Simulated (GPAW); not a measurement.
Here is a GPAW 26.7.0 calculation.

The input run.py:

```python
from ase import Atoms
from ase.dft.bandgap import bandgap
from ase.io import write
from gpaw import GPAW, PW
from gpaw.response.df import DielectricFunction

atoms = Atoms(['W', 'Nb'],
              cell=[[1.61742925, -2.2736268592, 0.0],
                    [1.61742925, 2.2736268592, 0.0],
                    [0.0, 0.0, 4.5984946638]],
              scaled_positions=[[0.5, 0.5, 0.5],
                                [0.0, 0.0, 0.0]],
              pbc=True)

calc = GPAW(mode=PW(450),
            xc='RPBE',
            kpts={'size': (8, 8, 5), 'gamma': True},
            occupations={'name': 'fermi-dirac', 'width': 0.05},
            nbands=26,
            convergence={'density': 1e-06},
            maxiter=150,
            txt='gpaw.txt')
atoms.calc = calc
energy = atoms.get_potential_energy()
calc.write('gs.gpw')
write('result.traj', atoms)
print(f'Energy: {energy:.6f} eV')
print('Fermi level:', round(calc.get_fermi_level(), 4), 'eV')
print(f'Gap: {bandgap(calc)[0]:.4f} eV, direct: {bandgap(calc, direct=True)[0]:.4f} eV')

dense = calc.fixed_density(kpts={'size': (14, 14, 8), 'gamma': True},
                           nbands=40, convergence={'bands': 34, 'eigenstates': 1e-7},
                           update_fermi_level=True, txt='dense.txt')
dense.write('dense.gpw', mode='all')

df = DielectricFunction('dense.gpw', frequencies={'type': 'nonlinear', 'domega0': 0.05, 'omega2': 10},
                        eta=0.1, ecut=50, nbands=34, rate='eta', txt='df.txt')
for direction in ['x', 'y', 'z']:
    df.get_dielectric_function(xc='RPA', direction=direction, filename=f'df_{direction}.csv')
```

Potentials or basis: the program's PAW data sets (release 1.2.1) made for this functional, pw.

Command:

```bash
$ OMP_NUM_THREADS=1 python run.py
```

Question: Predict the band gap on the k mesh.

Answer: None (metal or under the smearing width).

Dielectric function (mean over the directions given):
```csv
energy (eV),real part,imaginary part
0.67,-120.70,75.54
1.04,-52.08,33.53
1.54,-11.68,22.86
2.00,-6.44,22.18
2.54,-2.72,18.63
2.91,-2.75,17.20
3.43,-0.34,13.52
3.89,2.67,16.01
4.44,1.58,19.32
4.79,-3.90,21.96
5.31,-10.93,15.30
5.76,-9.64,9.47
6.31,-7.80,6.20
6.79,-6.83,4.47
7.12,-5.03,3.69
7.63,-4.07,3.37
8.16,-3.40,3.13
8.71,-3.03,2.50
9.08,-2.38,1.95
9.56,-1.64,1.81
10.06,-0.47,2.62
10.57,-1.09,3.05
10.88,-1.38,2.93
11.41,-1.57,2.65
11.96,-1.24,2.16
12.42,-1.19,1.96
12.88,-0.78,1.76
13.36,-0.92,1.84
13.85,-0.67,1.53
14.35,-0.40,1.76
14.86,-0.42,1.83
15.26,-0.35,2.00
15.80,-0.91,2.09
16.36,-0.77,1.77
16.93,-1.07,1.44
17.36,-1.10,1.36
17.96,-1.16,0.92
18.58,-0.96,0.55
19.22,-0.61,0.40
19.87,-0.34,0.41
```

Caveat: the intraband term hangs on this k mesh; the long-wavelength limit can be off by several per cent where d states take part; independent-particle spectra lack excitons. The run has no spin-orbit coupling, so splittings on W are missing.

The GPAW run behind this (2 atoms in its input) took 2.4 min of wall time on one thread of Arm Neoverse V2. The host was shared with other jobs.
